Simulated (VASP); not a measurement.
# Si2N2O (Sinoite) (Cmc2_1) in VASP: further runs

One crystal, Si2N2O (Sinoite), is run at these levels: PBEsol; tasks: single point.

Program: VASP 6.6.1. These are calculated values, not measurements. Logs are shortened: lines on timing, memory, paths and dates and some standing lists are left out, and cuts for length are marked.

### Step 1. Starting point

Symmetry: Cmc2_1, No. 36, orthorhombic system. The conventional cell has a = 8.869 Å, b = 5.493 Å, c = 4.849 Å, α = 90.00°, β = 90.00°, γ = 90.00°. Si (site symmetry 1) is surrounded by 1 O at 1.65 Å and 3 N at 1.67 to 1.76 Å. O (site symmetry m) has 2 Si at 1.65 Å as nearest neighbours. Around N (site symmetry 1) lie 3 Si at 1.67 to 1.76 Å.

### Step 2. Single point, PBEsol

The input, INCAR:

```
  PREC = Accurate
  ENCUT = 450
  EDIFF = 1E-7
  ISMEAR = 0
  SIGMA = 0.2
  LREAL = F
  LASPH = T
  NELM = 100
  ALGO = Normal
  ISIF = 2
  LWAVE = F
  LCHARG = F
  GGA = PS
  NBANDS = 35
  ADDGRID = F
```

The input, KPOINTS:

```
Automatic mesh
0
Gamma
  3 3 3
```

The input, POSCAR:

```
Si2N2O
1.0
    4.4345000000     -2.7465000000      0.0000000000
    4.4345000000      2.7465000000      0.0000000000
    0.0000000000      0.0000000000      4.8490000000
Si O N
4 2 4
Direct
    0.0278000000      0.3338000000      0.2310000000
    0.9722000000      0.6662000000      0.7310000000
    0.6662000000      0.9722000000      0.2310000000
    0.3338000000      0.0278000000      0.7310000000
    0.7875000000      0.2125000000      0.2700000000
    0.2125000000      0.7875000000      0.7700000000
    0.0913000000      0.3441000000      0.8760000000
    0.9087000000      0.6559000000      0.3760000000
    0.6559000000      0.9087000000      0.8760000000
    0.3441000000      0.0913000000      0.3760000000
```

Potentials or basis: VASP PAW PBE potentials, release 64 (Si, O, N).

On the command line:

```console
cat potpaw_PBE.64/Si/POTCAR potpaw_PBE.64/O/POTCAR potpaw_PBE.64/N/POTCAR > POTCAR
mpirun -np 1 vasp_std > vasp.out
```

OUTCAR:

```text
PREC = Accurate
   ENCUT = 450
   EDIFF = 1E-7
   ISMEAR = 0
   LREAL = F
   LASPH = T
   NELM = 100
   ISIF = 2
   GGA = PS

 Found      8 irreducible k-points:

 Following reciprocal coordinates:
            Coordinates               Weight
  0.000000  0.000000  0.000000      1.000000
  0.333333 -0.000000  0.000000      4.000000
  0.333333  0.333333  0.000000      2.000000
 -0.333333  0.333333  0.000000      2.000000
  0.000000  0.000000  0.333333      2.000000
  0.333333 -0.000000  0.333333      8.000000
   k-points           NKPTS =      8   k-points in BZ     NKDIM =      8   number of bands    NBANDS=     35
   number of dos      NEDOS =    301   number of ions     NIONS =     10
   total plane-waves  NPLWV =  46656
   dimension x,y,z NGX =    36 NGY =   36 NGZ =   36
   dimension x,y,z NGXF=    72 NGYF=   72 NGZF=   72
   ions per type =               4   2   4
   NGX,Y,Z   is equivalent  to a cutoff of  11.47, 11.47, 12.34 a.u.
   NGXF,Y,Z  is equivalent  to a cutoff of  22.95, 22.95, 24.68 a.u.
 SYSTEM =  unknown system
   PREC   = accura    normal or accurate (medium, high low for compatibility)
   ISTART =      0    job   : 0-new  1-cont  2-samecut
   ICHARG =      2    charge: 1-file 2-atom 10-const
   ISPIN  =      1    spin polarized calculation?
   LNONCOLLINEAR =      F non collinear calculations
   LSORBIT =      F    spin-orbit coupling
   LASPH  =      T    aspherical Exc in radial PAW
   ENCUT  =  450.0 eV  33.07 Ry    5.75 a.u.   9.02  9.02  8.39*2*pi/ulx,y,z
   NELM   =    100;   NELMIN=  2; NELMDL= -5     # of ELM steps
   EDIFF  = 0.1E-06   stopping-criterion for ELM
   LREAL  =      F    real-space projection
   EDIFFG = 0.1E-05   stopping-criterion for IOM
   NSW    =      0    number of steps for IOM
   IBRION =     -1    ionic relax: 0-MD 1-quasi-New 2-CG
   NFREE  =      0    steps in history (QN), initial steepest desc. (CG)
   ISIF   =      2    stress and relaxation
   ISYM   =      2    0-nonsym 1-usesym 2-fastsym
   POTIM  = 0.5000    time-step for ionic-motion
   TEBEG  =    0.0;   TEEND  =   0.0 temperature during run
   PSTRESS=    0.0 pullay stress
   NELECT =      48.0000    total number of electrons
   NUPDOWN=      -1.0000    fix difference up-down
   EMIN   =  10.00;   EMAX   =-10.00  energy-range for DOS
   EFERMI =   0.00;   METHOD = LEGACY
   ISMEAR =     0;   SIGMA  =   0.20  broadening in eV -4-tet -1-fermi 0-gaus
   EFERMI_NEDOS =   21; number of points for ismear=-14 and -15
   IALGO  =     38    algorithm
   IMIX   =      4    mixing-type and parameters
     AMIX     =   0.40;   BMIX     =  1.00
     AMIX_MAG =   1.60;   BMIX_MAG =  1.00
  volume/ion in A,a.u.               =      11.81        79.71
  Fermi-wavevector in a.u.,A,eV,Ry     =   1.212606  2.291493 20.006192  1.470414
  Thomas-Fermi vector in A             =   2.348085
   LORBIT       =      0    0 simple, 1 ext, 2 COOP (PROOUT), +10 PAW based schemes
   GGA     = PS    functional components
   LHFCALC =     F    Hartree Fock is set to
   AEXX    =    0.0000 exact exchange contribution
   IVDW    =     0    specifies the selected vdW correction
   LEPSILON=     F    determine dielectric tensor
   LRPA    =     F    only Hartree local field effects (RPA)
 non-spin polarized calculation
 Gauss-broadening in eV      SIGMA  =   0.20
  energy-cutoff  :      450.00
  volume of cell :      118.12
 maximum number of plane-waves:      2581
   NGX = 19   NGY = 19   NGZ = 17

 number of electron      48.0000001 magnetization

 Free energy of the ion-electron system (eV)
  ---------------------------------------------------
  ext. energy  EPLUGINS =         0.00000000
  ---------------------------------------------------
  free energy    TOTEN  =       -84.81985752 eV

  energy without entropy =      -84.81985752  energy(sigma->0) =      -84.81985752

 E-fermi :   4.8665     XC(G=0): -10.0099

 val. band max:        3.9652670740   @ k =   0.0000   0.0000   0.0000
 cond. band min:       9.0639113007   @ k =   0.0000   0.0000   0.0000
 fundamental gap:      5.0986442266
 Fermi energy:         4.8665045927

 k-point     1 :       0.0000    0.0000    0.0000
  band No.  band energies     occupation
      1     -15.0656      2.00000
      2     -14.4485      2.00000
      3     -12.2878      2.00000
      4     -10.5652      2.00000
      5     -10.5302      2.00000
      6     -10.4079      2.00000
[... 27 lines left out ...]
     34      13.3748      0.00000
     35      14.0335      0.00000

 k-point     2 :       0.3333   -0.0000    0.0000
  band No.  band energies     occupation
      1     -14.8908      2.00000
      2     -14.4780      2.00000
      3     -12.2652      2.00000
      4     -11.6488      2.00000
      5     -10.2631      2.00000
      6     -10.0207      2.00000
[... 27 lines left out ...]
     34      13.5430      0.00000
     35      13.9599      0.00000

 k-point     3 :       0.3333    0.3333    0.0000
  band No.  band energies     occupation
      1     -14.7862      2.00000
      2     -14.4623      2.00000
      3     -12.8957      2.00000
      4     -10.5303      2.00000
      5     -10.5225      2.00000
      6     -10.3768      2.00000
[... 27 lines left out ...]
     34      13.7213      0.00000
     35      13.8381      0.00000

 k-point     4 :      -0.3333    0.3333    0.0000
  band No.  band energies     occupation
      1     -14.7347      2.00000
      2     -14.4746      2.00000
      3     -12.7600      2.00000
      4     -11.3891      2.00000
      5     -10.2840      2.00000
      6     -10.0602      2.00000
[... 27 lines left out ...]
     34      13.7623      0.00000
     35      13.8653      0.00000

 k-point     5 :       0.0000    0.0000    0.3333
  band No.  band energies     occupation
      1     -14.8865      2.00000
      2     -14.5761      2.00000
      3     -12.0016      2.00000
      4     -11.1308      2.00000
      5     -10.4690      2.00000
      6     -10.4505      2.00000
[... 27 lines left out ...]
     34      13.9140      0.00000
     35      14.0674      0.00000

 k-point     6 :       0.3333   -0.0000    0.3333
  band No.  band energies     occupation
      1     -14.7624      2.00000
      2     -14.5551      2.00000
      3     -11.9297      2.00000
      4     -11.3416      2.00000
      5     -10.9495      2.00000
      6     -10.4989      2.00000
[... 27 lines left out ...]
     34      13.7296      0.00000
     35      14.2764      0.00000

 [... further k-points ...]

------------------------ aborting loop because EDIFF is reached ----------------------------------------

  FORCE on cell =-STRESS in cart. coord.  units (eV):
  Direction    XX          YY          ZZ          XY          YZ          ZX
  --------------------------------------------------------------------------------------
  -------------------------------------------------------------------------------------
  Total       -0.1049478      5.5906897      0.0477474      0.0000000      0.0000000      0.0000000
  in kB       -1.4235654     75.8349709      0.6476697      0.0000000      0.0000000      0.0000000
  external PRESSURE =      25.0196917 kB  Pullay stress =       0.0000000 kB

 VOLUME and BASIS-vectors are now :
 -----------------------------------------------------------------------------
  energy-cutoff  :      450.00
  volume of cell :      118.12
      direct lattice vectors                 reciprocal lattice vectors
     4.434500000 -2.746500000  0.000000000     0.112752283 -0.182049882  0.000000000
     4.434500000  2.746500000  0.000000000     0.112752283  0.182049882  0.000000000
     0.000000000  0.000000000  4.849000000     0.000000000  0.000000000  0.206228088

 POSITION                                       TOTAL-FORCE (eV/Angst)
 -----------------------------------------------------------------------------------
      1.60352      0.84043      1.12012        -1.688421     -0.759201     -1.258387
      7.26548     -0.84043      3.54462         1.688421      0.759201     -1.258387
      7.26548      0.84043      1.12012         1.688421     -0.759201     -1.258387
      1.60352     -0.84043      3.54462        -1.688421      0.759201     -1.258387
      4.43450     -1.57924      1.30923         0.000000     -0.109164      0.135902
      4.43450      1.57924      3.73373         0.000000      0.109164      0.135902
      1.93078      0.69432      4.24772        -0.539994     -0.749370      1.190436
      6.93822     -0.69432      1.82322         0.539994      0.749370      1.190436
      6.93822      0.69432      4.24772         0.539994     -0.749370      1.190436
      1.93078     -0.69432      1.82322        -0.539994      0.749370      1.190436
 -----------------------------------------------------------------------------------
    total drift:                               -0.000001     -0.000000     -0.000150

  FREE ENERGIE OF THE ION-ELECTRON SYSTEM (eV)
  ---------------------------------------------------
  free  energy   TOTEN  =       -84.8198575167 eV

  energy  without entropy=      -84.8198575167  energy(sigma->0) =      -84.81985752
```

It took 21 s on 1 thread of AMD EPYC 9R45 (Zen 5), shared host; peak memory 0.18 GiB.

The run converged, but some of its settings lie outside the range that counts as converged, so its numbers aren't taken as properties of the crystal.

What came out:

| Item | Value |
| --- | --- |
| Free energy | -84.8199 eV |
| Largest force | 2.238 eV/Å |
| Band gap on the k mesh | 5.10 eV, direct |

Caveat: the k mesh is coarse (spacing up to 0.45 Å⁻¹), so the values aren't converged; the cutoff is under 1.25 times the usual one of these potentials, so pressure, stress and relaxed cells hold a basis-set (Pulay) error; the PAW data sets were made with another functional, which shifts forces and pressure a little.

### Step 3. Single point, PBEsol

INCAR, as its differences from that of step 2:

```diff
@@ -4,3 +4,3 @@
   ISMEAR = 0
-  SIGMA = 0.2
+  SIGMA = 0.01
   LREAL = F
```

KPOINTS is that of step 2.

POSCAR is that of step 2.

Potentials or basis: VASP PAW PBE potentials, release 64 (Si, O, N).

On the command line:

```console
cat potpaw_PBE.64/Si/POTCAR potpaw_PBE.64/O/POTCAR potpaw_PBE.64/N/POTCAR > POTCAR
mpirun -np 1 vasp_std > vasp.out
```

Run time: 21 s. Hardware: 1 thread of AMD EPYC 9R45 (Zen 5), shared host; peak memory 0.17 GiB.

These settings aren't checked as converged: the numbers below hold their error.

What came out:

```
Free energy            : -84.8199 eV
Largest force          : 2.238 eV/Å
Band gap on the k mesh : 5.10 eV, direct
```

Caveat: the k mesh is coarse (spacing up to 0.45 Å⁻¹), so the values aren't converged; the cutoff is under 1.25 times the usual one of these potentials, so pressure, stress and relaxed cells hold a basis-set (Pulay) error; the PAW data sets were made with another functional, which shifts forces and pressure a little.

### Step 4. The reference run

An earlier run on the cell as given: functional PBE; potentials or basis VASP PAW PBE potentials, release 64 (Si, O, N); cutoff 520 eV; k mesh 6 × 6 × 6; occupations fermi-dirac, width 0.05 eV; no spin polarisation.

- Pressure: 6.2 GPa
- Largest force: 2.204 eV/Å
- Band gap on the k mesh: 5.21 eV, direct
